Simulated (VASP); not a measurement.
TiNCl:

```
Ti Cl N
1.0
     3.25800    0.00000    0.00000
     0.00000    3.93700    0.00000
     0.00000    0.00000    7.80300
Ti Cl N
2 2 2
Direct
  0.50000 0.00000 0.90000
  0.00000 0.50000 0.10000
  0.00000 0.00000 0.67000
  0.50000 0.50000 0.33000
  0.00000 0.00000 0.05000
  0.50000 0.50000 0.95000
```

Base run:

```yaml
Program: VASP 6.6.1
Functional: r2SCAN
Potentials_or_basis: VASP PAW PBE potentials, release 64 (Ti_sv, Cl, N)
Cutoff: 520 eV
k_mesh: 8 × 7 × 4
Occupations: fermi-dirac, width 0.05 eV
Spin: no spin polarisation
```

Its results: band gap on the k mesh 0.92 eV, direct; pressure 0.9 GPa; largest force 0.449 eV/Å.

Task: After a change of settings the same cell gave: band gap on the k mesh 0.68 eV, direct; pressure 2.7 GPa; largest force 0.362 eV/Å. Which change was it?
A. functional from r2SCAN to TPSS
B. functional from r2SCAN to rSCAN; further incar settings from ALGO = Normal; EDIFF = 1e-06; NBANDS = 33 to ALGO = Normal; EDIFF = 1e-07
C. functional from r2SCAN to SCAN; further incar settings from ALGO = Normal; EDIFF = 1e-06; NBANDS = 33 to ALGO = Normal; EDIFF = 1e-06

Result: A.

Caveats: the PAW data sets were made with another functional, which shifts forces and pressure a little.

Runs at the PBE level aren't shown here.

Wall times with 6 atoms in the input: TPSS band structure, 9.7 min; r2SCAN band structure, 12 min; SCAN band structure, 12 min; rSCAN band structure, 13 min. They ran on one MPI rank of Intel Xeon 6975P-C (Granite Rapids). Launch command: `mpirun -np 1 vasp_std > vasp.out`. Each time covers all that its run computed. The hosts were shared with other jobs, which can slow a run.
